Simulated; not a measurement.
**Ti2Pd: what changed settings do**

The task: vary one input for Ti2Pd at random, run each variation, and where one fails, undo its changes one group at a time.

Program: an electronic-structure code. Level of theory: DFT PBE, scalar-relativistic, plane waves, PAW for the reference; the trials change it, as their inputs show. These are calculated values, not measurements.

1 further run of the same task is left out (set aside as unsound or not needed).

**1. Starting point**

The structure is tetragonal, space group I4/mmm (No. 139). Conventional cell: a = 3.090 Å, b = 3.090 Å, c = 10.054 Å, α = 90.00°, β = 90.00°, γ = 90.00°. Around Ti (site symmetry 4mm) lie 4 Pd at 2.71 Å and 9 Ti at 2.84 to 3.22 Å. Around Pd (site symmetry 4/mmm) lie 8 Ti at 2.71 Å and 4 Pd at 3.09 Å.

As a file:

```
CELL_PARAMETERS angstrom
-1.54500 1.54500 5.02700
1.54500 -1.54500 5.02700
1.54500 1.54500 -5.02700
ATOMIC_POSITIONS crystal
Ti 0.34000 0.34000 0.00000
Ti 0.66000 0.66000 0.00000
Pd 0.00000 0.00000 0.00000
```

The structure comes from the Crystallography Open Database; it is used as listed.

**2. The reference input**

Contents of input.yaml:

```yaml
crystal:
  lattice:
    - [-1.545, 1.545, 5.027]
    - [1.545, -1.545, 5.027]
    - [1.545, 1.545, -5.027]
  atoms:
    - { symbol: Ti, position: [0.34, 0.34, 0.0] }
    - { symbol: Ti, position: [0.66, 0.66, 0.0] }
    - { symbol: Pd, position: [0.0, 0.0, 0.0] }
basis:
  ecutwfc: 420
kpoints:
  mp_grid: { grid: [6, 6, 6] }
hamiltonian:
  xc: pbe
scf:
  occupations: { method: gaussian, width: 0.1 }
output:
  forces: true
  stress: true
  eigenvalues: true
```

It was run beforehand and gave: -3991.1640 eV/atom at zero smearing, pressure 2.70 GPa, largest force 0.652 eV/Å, no gap on the mesh, in 6 SCF cycles and 4 s.

The inputs are trials, many of them unsound on purpose. Their numbers show the effect of the settings and aren't properties of the material. Energies are extrapolated to zero smearing. Many trials also carry a cap on SCF cycles, which stays when other changes are undone.

**3. Trial 1**

Edit input.yaml of step 2 so:

```diff
@@ -12,3 +12,3 @@
 kpoints:
-  mp_grid: { grid: [6, 6, 6] }
+  mp_grid: { grid: [4, 1, 4] }
 hamiltonian:
@@ -17,2 +17,3 @@
   occupations: { method: gaussian, width: 0.1 }
+  max_iter: 60
 output:
```

Launch:

```sh
$ dft run input.yaml --threads 1 --pin off --max-ram 1331MiB --backend cpu --events-out ev --progress --plain --runs-dir out
```

Standard output (excerpt; [...] marks lines left out):

```text
Warning: crystal.symmetry: narrowed to the stabiliser of the k-point mesh — unitary ops 16 → 4; excluded 12 operations that carry a point of the 4×1×4 mesh (shift [0, 0, 0]) off the mesh (the run samples exactly the mesh kpoints.mp_grid names, as under crystal.symmetry.detect: false, and [...]
Warning: RAYON_NUM_THREADS=1 ignored (pool sized by the plan → 1); use --threads N
[...]
Pseudopotentials: kind: paw
Pseudopotential: Ti, paw, valence charge 12, recommended cutoff 420 eV (normal), Ti.paw
Pseudopotential: Pd, paw, valence charge 18, recommended cutoff 420 eV (normal), Pd.paw
Functional definition: PBE
[...]
Crystal: 3 atoms, lattice volume = 47.998 Å³
Basis set: ecut = 420 eV, 957 PW (Γ), FFT grids on a1+a3, a2+a3, a3, exchange–correlation on 48×48×80 points (8 copies of the dense FFT grid, shifted against one another)
Bands: 26, of which v1, the nominal top of the filled ones, is band 21 counted from 1 (20 counted from 0)
Symmetry: 4 space group operations
k-points: 7 of 16
[...]
SCF iter   1: F=—  HF=-11973.370270 eV  |F-HF|=—  |Δ(HF+E_count)|=         —  Δρ=1.12e-2  dr2=1.21e-1  ethr=1.77e-3  ⟨swp⟩=3.9  Hψ=606  notcnv=0
[...]
SCF iter   7: F=-11973.347166 eV  HF=-11973.347166 eV  |F-HF|=2.88e-9  |Δ(HF+E_count)|=   3.61e-8  Δρ=5.69e-6  dr2=9.28e-9  ethr=2.38e-10  ⟨swp⟩=5.9  Hψ=588  notcnv=0
[...]
SCF converged after 7 iterations
Free energy (F): -11973.347166 eV
[...]
E sigma→0 (E₀):  -11973.340324 eV
Entropy (-TS):   -0.013684 eV (-4.561 meV/atom)
Fermi energy:    15.965002 eV
[...]
--- Forces (eV/Å), atoms counted from 1 ---
  atom   1  Ti     0.41400954    -0.41400954    -0.50831556
  atom   2  Ti    -0.41400954     0.41400954     0.50831556
  atom   3  Pd     0.00000000     0.00000000    -0.00000000
[...]
--- Stress (GPa, compression-positive) ---
        3.398493      -2.216281       0.280247
       -2.216281       3.398493      -0.280247
        0.280245      -0.280245      -2.247808
  P = ⅓ Tr σ = 1.5164 GPa (15.164 kbar)
--- Band table (eV; the first three rows and the last of 7) ---
  k-point 0: bands = ["-68.9818", "-40.7421", "-40.6315", "-34.7150", "-34.6718", "-34.6650", "-17.1504", "-16.9763", "-16.8865", "-16.7926", "-16.7858", "-16.7001", "9.2054", "11.3431", "11.4426", "13.0152", "13.0283", "13.4259", "13.6073", "14.7435", "17.0697", "17.2996", "17.3932", [...]
[...]
```

It took 2.5 s on 1 thread of an x86-64 CPU, shared host; peak memory 0.32 GiB.

The run converges in 7 SCF iterations on 7 irreducible k-points: energy 50.5 meV per atom above the reference, pressure 1.52 GPa, largest force 0.775 eV/Å, no gap on the mesh. It warns that the mesh lowers the symmetry.

**4. Trial 2**

Edit input.yaml of step 2 so:

```diff
@@ -10,3 +10,3 @@
 basis:
-  ecutwfc: 420
+  ecutwfc: 200
 kpoints:
@@ -15,2 +15,3 @@
   xc: pbe
+  pseudopotentials: { kind: nc }
 scf:
```

Launch:

```sh
$ dft run input.yaml --threads 1 --pin off --max-ram 1331MiB --backend cpu --events-out ev --progress --plain --runs-dir out
```

Standard output (excerpt; [...] marks lines left out):

```text
Warning: basis.ecutwfc = 200 eV is below the records' recommended 1155 eV, and the density's cutoff is lower with it unless basis.ecutrho_ratio is high enough to keep the records' density cutoff: compare with a run at a higher cutoff
Warning: RAYON_NUM_THREADS=1 ignored (pool sized by the plan → 1); use --threads N
[...]
Pseudopotentials: kind: nc
Pseudopotential: Ti, nc, valence charge 12, recommended cutoff 1155 eV (normal), Ti.nc.paw
Pseudopotential: Pd, nc, valence charge 18, recommended cutoff 1115.666836 eV (normal), Pd.nc.paw
Functional definition: PBE
[...]
Crystal: 3 atoms, lattice volume = 47.998 Å³
Basis set: ecut = 200 eV, 311 PW (Γ), FFT grids on a1+a3, a2+a3, a3, exchange–correlation on 30×30×54 points (8 copies of the dense FFT grid, shifted against one another)
Bands: 26, of which v1, the nominal top of the filled ones, is band 21 counted from 1 (20 counted from 0)
Symmetry: 16 space group operations
Space group: I4/mmm (ITA 139), of the structure as read, at distance tolerance 3.6e-5 Å
k-points: 30 of 216
[...]
SCF iter   1: F=—  HF=-6749.267500 eV  |F-HF|=—  |Δ(HF+E_count)|=         —  Δρ=8.25e-1  dr2=3.81e2  ethr=3.10e-3  ⟨swp⟩=5.7  Hψ=3827  notcnv=0
[...]
SCF iter  10: F=-6632.173399 eV  HF=-6632.173399 eV  |F-HF|=1.84e-8  |Δ(HF+E_count)|=   7.47e-8  Δρ=1.48e-5  dr2=3.82e-8  ethr=2.38e-10  ⟨swp⟩=9.3  Hψ=4113  notcnv=0
[...]
SCF converged after 10 iterations
Free energy (F): -6632.173399 eV
[...]
E sigma→0 (E₀):  -6632.171171 eV
Entropy (-TS):   -0.004456 eV (-1.485 meV/atom)
Fermi energy:    20.040589 eV
[...]
--- Forces (eV/Å), atoms counted from 1 ---
  atom   1  Ti     0.00000000    -0.00000000    -0.34882443
  atom   2  Ti     0.00000000    -0.00000000     0.34882443
  atom   3  Pd     0.00000000     0.00000000     0.00000000
[...]
--- Stress (GPa, compression-positive) ---
       30.430352      -0.000000      -0.000000
       -0.000000      30.430352      -0.000000
       -0.000000      -0.000000      10.128841
  P = ⅓ Tr σ = 23.6632 GPa (236.632 kbar)
--- Band table (eV; the first three rows and the last of 30) ---
[... band rows left out ...]
[...]
```

Run time: 2.9 s. Hardware: 1 thread of an x86-64 CPU, shared host; peak memory 0.23 GiB.

The run converges in 10 SCF iterations on 30 irreducible k-points: pressure 23.66 GPa, largest force 0.349 eV/Å, no gap on the mesh. It warns that the cutoff lies under the recommended one.

**5. Trial 3**

Edit input.yaml of step 2 so:

```diff
@@ -9,10 +9,13 @@
     - { symbol: Pd, position: [0.0, 0.0, 0.0] }
+total_charge: -1
 basis:
-  ecutwfc: 420
+  ecutwfc: "21 Ha"
 kpoints:
-  mp_grid: { grid: [6, 6, 6] }
+  mp_grid: { kspacing: 1.3 }
 hamiltonian:
-  xc: pbe
+  xc: r2scan
 scf:
   occupations: { method: gaussian, width: 0.1 }
+  n_extra_bands: 1
+  convergence: { dr2_threshold: "1e-4 eV" }
 output:
```

Launch:

```sh
$ dft run input.yaml --threads 1 --pin off --max-ram 1331MiB --backend cpu --events-out ev --progress --plain --runs-dir out
```

Standard output (excerpt; [...] marks lines left out):

```text
Warning: scf.convergence.dr2_threshold = 1e-4 eV is looser than this run's default, which is 1e-7 eV or tighter. The error in the forces grows as the threshold's square root, so leave the key out unless less accurate forces are enough
Warning: output.stress: scf.convergence.dr2_threshold = 1e-4 eV is looser than the 3e-10 eV advised for a printed stress (1e-10 eV for each atom of the cell: 3). What an SCF threshold leaves in a stress goes as its square root, and in the free energy as the threshold itself, and one [...]
Warning: RAYON_NUM_THREADS=1 ignored (pool sized by the plan → 1); use --threads N
[...]
scf.n_extra_bands = 1 over 22 filled bands (N_el = 43.0): the run solves 23 bands
[...]
Pseudopotentials: kind: paw
Pseudopotential: Ti, paw, valence charge 12, recommended cutoff 500 eV (meta_gga), Ti.paw
Pseudopotential: Pd, paw, valence charge 18, recommended cutoff 500 eV (meta_gga), Pd.paw
Functional definition: r2SCAN
[...]
Crystal: 3 atoms, lattice volume = 47.998 Å³
Basis set: ecut = 571.4391111657479 eV, 1463 PW (Γ), FFT grids on a1+a3, a2+a3, a3, exchange–correlation on 100×100×180 points (64 copies of the dense FFT grid, shifted against one another)
Bands: 23, of which v1, the nominal top of the filled ones, is band 22 counted from 1 (21 counted from 0)
Symmetry: 16 space group operations
Space group: I4/mmm (ITA 139), of the structure as read, at distance tolerance 3.6e-5 Å
k-points: 6 of 27
[...]
SCF iter   1: F=—  HF=-11981.374978 eV  |F-HF|=—  |Δ(HF+E_count)|=         —  Δρ=1.44e-1  dr2=1.44e1  dr2_τ=3.50e-1  ethr=1.77e-3  ⟨swp⟩=3.8  Hψ=497  notcnv=0
[...]
SCF iter   8: F=-11979.428796 eV  HF=-11979.428797 eV  |F-HF|=1.02e-6  |Δ(HF+E_count)|=   2.35e-6  Δρ=5.10e-5  dr2=1.48e-6  dr2_τ=8.95e-8  ethr=1.50e-8  ⟨swp⟩=4.7  Hψ=520  notcnv=0
[...]
SCF converged after 8 iterations
Free energy (F): -11979.428796 eV
[...]
E sigma→0 (E₀):  -11979.418778 eV
Entropy (-TS):   -0.020036 eV (-6.679 meV/atom)
Fermi energy:    16.803903 eV
[...]
--- Forces (eV/Å), atoms counted from 1 ---
  atom   1  Ti     0.00000000     0.00000000    -1.27597830
  atom   2  Ti    -0.00000000     0.00000000     1.27597830
  atom   3  Pd     0.00000000     0.00000000     0.00000000
[...]
--- Stress (GPa, compression-positive) ---
      -12.240496       0.000000       0.000000
        0.000000     -12.240496      -0.000000
        0.000000      -0.000000     -11.665480
  P = ⅓ Tr σ = -12.0488 GPa (-120.488 kbar)
--- Band table (eV; the first three rows and the last of 6) ---
[... band rows left out ...]
[...]
```

It took 6.9 s on 1 thread of an x86-64 CPU, shared host; peak memory 0.44 GiB.

The run converges in 8 SCF iterations on 6 irreducible k-points: pressure -12.05 GPa (with the neutralising background of the charged cell), largest force 1.276 eV/Å, no gap on the mesh. It warns that the SCF threshold is loose for the forces; that the typed SCF threshold is loose for the stress.

(Continued in part 2 of 2.)
